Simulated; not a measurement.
Runs of the program on Ta2O5. The structure is monoclinic, space group P2/m (No. 10). Conventional cell: a = 3.841 Å, b = 3.863 Å, c = 6.778 Å, α = 90.00°, β = 105.57°, γ = 90.00°. Ta (site symmetry m) is surrounded by 5 O at 1.90 to 2.00 Å. O (site symmetry 2/m) has 2 Ta at 1.90 Å as nearest neighbours. O (site symmetry m) has 3 Ta at 1.98 to 2.21 Å as nearest neighbours. Around O (site symmetry m) lie 2 Ta at 1.93 Å. The cell comes from a database or a generator and needn't be the stable form of this composition.

```csv
task,level,cell,k mesh,smearing,points for each segment of the path,gap on the mesh (eV),pressure (GPa),largest force (eV/Å)
relaxation of the atoms,PBE,atoms relaxed from: strained by +1 %,5 × 5 × 3,fermi-dirac 0.05 eV,-,(a),2.0,0.01
single point,PBE,as given,7 × 7 × 4,gaussian 0.011 eV,-,2.33,4.2,0.07
band structure,PBE,as given,7 × 7 × 4,fermi-dirac 0.05 eV,10,2.33,4.2,0.07
relaxation of cell and atoms,BLYP,relaxed,5 × 5 × 3,fermi-dirac 0.05 eV,-,2.32,0.0,-
```

Alike in all rows: potentials or basis built-in PAW; no spin polarisation; cutoff (eV) 420.

Estimate the missing entries.

(a) 2.43.

Caveats: spin-orbit coupling is left out, which moves the levels of the heavy elements; odd divisions of the mesh miss points on the zone boundary, where band edges often lie, so the gap on the mesh can be too wide (some runs); the thresholds are loose for stress (some runs); the k mesh misses the band edges, so the gap on the mesh is wider than the one along the path (some runs); the plane-wave basis is chosen anew once the cell has moved, so the energies of steps on either side of that aren't comparable (some runs); the PAW data sets come from PBE, with cores solved anew for the run's functional, which leaves a small shift of forces and pressure (some runs).

A k mesh can miss the band edges, and the runs leave out spin-orbit coupling on Ta.

Wall time of the runs with 7 atoms in the input: PBE single point, 3.5 s; PBE band structure, 6.6 s; PBE relaxation, 7.2 s; BLYP cell relaxation, 14 s. They ran on 4 threads of Arm Neoverse V1 or Arm Neoverse V2. Launch command: `dft run input.yaml --threads 4 --pin off --max-ram 11264MiB --backend cpu --events-out ev --progress --plain --runs-dir out`. The times give a sense of scale, and aren't a controlled comparison. The hosts were shared, so the times are rough. The program was a development build.
